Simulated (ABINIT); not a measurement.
The system is BiO.

```
Bi O
1.0
     1.99990    1.15464    3.12233
    -1.99990    1.15464    3.12233
     0.00000   -2.30928    3.12233
Bi O
1 1
Direct
  0.00727 0.00727 0.00727
  0.26773 0.26773 0.26773
```

The cell comes from a database or a generator and needn't be the stable form of this composition.

Program: ABINIT 10.8.3 (patched build). Alike in all runs: task single point; potentials or basis JTH PAW PBE v2.0; no spin polarisation; cell as given; k mesh 8 × 8 × 8; cutoff (eV) 762; smearing fermi-dirac 0.05 eV.

Task: Order these runs on this cell by their pressure, lowest first.
A. level LDA
B. level BLYP
C. level revPBE
D. level AM05
E. level PW91

Result: A (-5.4 GPa), D (-2.9 GPa), E (-0.5 GPa), C (1.3 GPa), B (3.5 GPa).

Caveats: the PAW data sets were made with another functional, which shifts forces and pressure a little; an odd number of electrons without spin polarisation forces a metal; a magnetic or distorted state may lie lower.

Runs at the PBE level aren't shown here.

Wall times with 2 atoms in the input: revPBE single point, 1.7 min; LDA single point, 1.7 min; PW91 single point, 1.8 min; BLYP single point, 1.8 min; AM05 single point, 2 min. They ran on one thread of Arm Neoverse V1. Each time covers all that its run computed. The hosts were shared, so the times are rough.
